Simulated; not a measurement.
EuZn2P2:

```xyz
5
Lattice="4.0642 0.0000 0.0000 -2.0321 3.5197 0.0000 0.0000 0.0000 6.9107" Properties=species:S:1:pos:R:3 pbc="T T T"
Eu    0.0000    0.0000    0.0000
Zn    0.0000    2.3465    4.3818
Zn    2.0321    1.1732    2.5289
P     0.0000    2.3465    1.8675
P     2.0321    1.1732    5.0432
```

The cell is a database's computed one.

```yaml
Program: an electronic-structure code
Task: relaxation of cell and atoms
Functional: r2SCAN
Dispersion: D3(BJ)
Potentials_or_basis: built-in PAW
Cutoff: "500 eV (not typed: the program's choice for these potentials)"
k_mesh: 8 × 8 × 4
Occupations: fermi-dirac, width 0.05 eV
Spin: collinear spin, ferromagnetic start
Starting_moments: "[7.0, 0.0, 0.0, 0.0, 0.0] μB"
```

At the start: volume 19.77 Å³/atom.

Task: Where does the relaxation end?

Result: It ends after 5 steps and the volume is 19.26 Å³/atom (-2.6 %); space group P-3m1 (No. 164, to 0.05 Å); moment 7.00 μB per cell.

The path:
| step | energy change (eV) | largest force (eV/Å) | volume (Å³) |
| --- | --- | --- | --- |
| 1 | 0.0000 | 0.0271 | 98.86 |
| 2 | -0.0128 | 0.1724 | 95.84 |
| 3 | -0.0165 | 0.0132 | 96.27 |
| 4 | -0.0166 | 0.0030 | 96.29 |
| 5 | -0.0158 | 0.0030 | 96.29 |

Final structure:
```
CELL_PARAMETERS angstrom
4.03345 0.00000 0.00000
-2.01672 3.49307 0.00000
0.00000 0.00000 6.83419
ATOMIC_POSITIONS crystal
Eu 0.00000 0.00000 0.00000
Zn 0.33333 0.66667 0.63366
Zn 0.66667 0.33333 0.36634
P 0.33333 0.66667 0.26860
P 0.66667 0.33333 0.73140
```

Caveat: the magnetic or orbital state may not be the lowest; the plane-wave basis is chosen anew once the cell has moved, so the energies of steps on either side of that aren't comparable; a cell with one magnetic atom can't hold antiferromagnetic order, which such compounds often take; without U or exact exchange the f levels are misplaced, which can close gaps and shift moments and volumes; the PAW data sets come from PBE, with cores solved anew for the run's functional, which leaves a small shift of forces and pressure; the dispersion damping was fitted for another functional or another form of the correction.

Timing: the r2SCAN+D3(BJ) cell relaxation behind this (5 atoms in its input) took 2 min of wall time on 2 threads of Arm Neoverse V2, with a peak memory of 0.78 GiB. Launch command: `dft run input.yaml --threads 2 --pin off --max-ram 5120MiB --backend cpu --events-out ev --progress --plain --runs-dir out`. The host was shared with other jobs. The program was a development build.
